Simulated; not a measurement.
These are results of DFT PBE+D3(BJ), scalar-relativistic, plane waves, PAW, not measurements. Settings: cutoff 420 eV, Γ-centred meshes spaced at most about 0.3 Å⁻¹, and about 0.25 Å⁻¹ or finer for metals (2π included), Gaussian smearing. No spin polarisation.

Each guess is relaxed in cell and atoms at zero pressure, on a coarse mesh first where it starts far from rest and then on a converged one. The steps can't lower the symmetry of the start, but it can rise. Energies are static (0 K, no zero-point motion).

This guess for InAs isn't its lowest structure:

```cif
data_structure
_symmetry_space_group_name_H-M 'P6_3/mmc'
_symmetry_Int_Tables_number 194
_cell_length_a 4.3113
_cell_length_b 4.3113
_cell_length_c 7.5600
_cell_angle_alpha 90.000
_cell_angle_beta 90.000
_cell_angle_gamma 120.000
_cell_volume 121.70
loop_
_atom_site_label
_atom_site_type_symbol
_atom_site_symmetry_multiplicity
_atom_site_Wyckoff_symbol
_atom_site_fract_x
_atom_site_fract_y
_atom_site_fract_z
_atom_site_occupancy
In1 In 2 b 0.00000 0.00000 0.75000 1
As1 As 2 c 0.66667 0.33333 0.75000 1
```

Problem. What does it relax into?

Solution. P6_3/mmc at 30.4 Å³/atom → P6_3/mmc at 29.2 Å³/atom. Conventional cell: a = 4.453 Å, c = 6.795 Å. In has 3 As at 2.57 Å; As has 3 In at 2.57 Å.

Space group P6_3/mmc (No. 194). a = 4.453 Å, b = 4.453 Å, c = 6.795 Å, α = 90.00°, β = 90.00°, γ = 120.00°
```
atom  site  symmetry       x       y       z
  In    2b      -6m2  0.0000  0.0000  0.7500
  As    2c      -6m2  0.6667  0.3333  0.7500
```

Problem. How far does this end lie above the lowest form of InAs relaxed in the same way, and what is that form?

Solution. It lies 0.49 eV/atom above the lowest of the 3 forms computed, a structure that the Crystallography Open Database (COD) lists, of the zinc blende type. Space group F-43m (No. 216), cubic, a = 6.112 Å. In is surrounded by 4 As at 2.65 Å; As has 4 In at 2.65 Å. That form has 28.5 Å³/atom and no gap on its mesh, nor has the guess's end. Counting As atoms around In (those within 1.25 times the shortest such distance or 1.15 times the sum of covalent radii), the guess's end has In 3 and the lowest form has In 4.

The zero gap of F-43m may come from the functional, which often closes small gaps. Some structure types and database cells were kept out of the candidates from the start, so a known form may be missing.
